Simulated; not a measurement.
## CaPd: enthalpy under pressure, worked through

These are results of DFT r2SCAN, scalar-relativistic, plane waves, PAW, not measurements. Settings: 500 eV cutoff, 12×12×12 k-mesh, Gaussian smearing of 0.10 eV, no spin polarisation.

Reference structure (relaxed):

```xyz
2
Lattice="3.5036 0.0000 0.0000 0.0000 3.5036 0.0000 0.0000 0.0000 3.5036" Properties=species:S:1:pos:R:3 pbc="T T T"
Ca    0.0000    0.0000    0.0000
Pd    1.7518    1.7518    1.7518
```

Cell and atoms were relaxed at each target pressure within the start's symmetry (Pm-3m), at zero temperature; other phases can be more stable under pressure. H = E + PV with P the target; E is the free energy at the smearing used, whose derivative the pressure is, per atom and counted from zero pressure. The mesh named is that at zero pressure; some other pressures ran on another.

```
P (GPa) V (Å³/atom) E − E0 (meV) H − H0 (meV)
      0       21.504           0.0           0.0
      2       20.874           3.9         264.4
      5       20.066          21.2         647.4
     10       19.005          70.1        1256.4
     20       17.490         208.8        2392.2
     40       15.558         557.5        4441.7
```

Q: Thermodynamics gives dH/dP = V along a relaxed path. Integrate V over P by the trapezoid rule and compare with the computed enthalpies.

A: With 1 eV/Å³ = 160.22 GPa, each step adds the mean volume times ΔP / 160.22:
| P (GPa) | ∫V dP (meV) | H − H0 (meV) | difference (meV) |
| --- | --- | --- | --- |
| 2 | 264.5 | 264.4 | 0.1 |
| 5 | 647.8 | 647.4 | 0.3 |
| 10 | 1257.5 | 1256.4 | 1.1 |
| 20 | 2396.4 | 2392.2 | 4.2 |
| 40 | 4459.1 | 4441.7 | 17.4 |

V(P) curves upward, so the trapezoid rule runs high; integrating a smooth curve through the same points puts that excess at about 14.0 meV at 40 GPa, against the 17.4 meV found. What is left comes from the shape of V(P) between points this far apart, and from the mesh, the smearing and the stress tolerance.

Q: At 40 GPa, how much of the enthalpy change is stored energy and how much is the PV term?

A: E rises by 558 meV/atom and PV is 40 × 15.558 / 160.22 = 3884 meV/atom, so PV makes 87 % of ΔH. So between rival structures at high pressure a small difference in volume can outweigh the difference in energy: 1 % of this volume is worth 38.8 meV/atom at this pressure.

Q: What bulk modulus do the lowest pressures give?

A: From the pressures that the runs reached, -2.00 GPa (22.281 Å³) and 1.99 GPa (20.874 Å³), B = −ΔP/Δln V = 3.99 / 0.0653 = 61 GPa, a mean over that range.

Cost: 7 of the runs behind this (inputs of 2 atoms) needed 26 to 47 s of wall time each (median 37 s), on one thread (processor not recorded). Among them: r2SCAN cell relaxation, 30 s. The program was a development build.
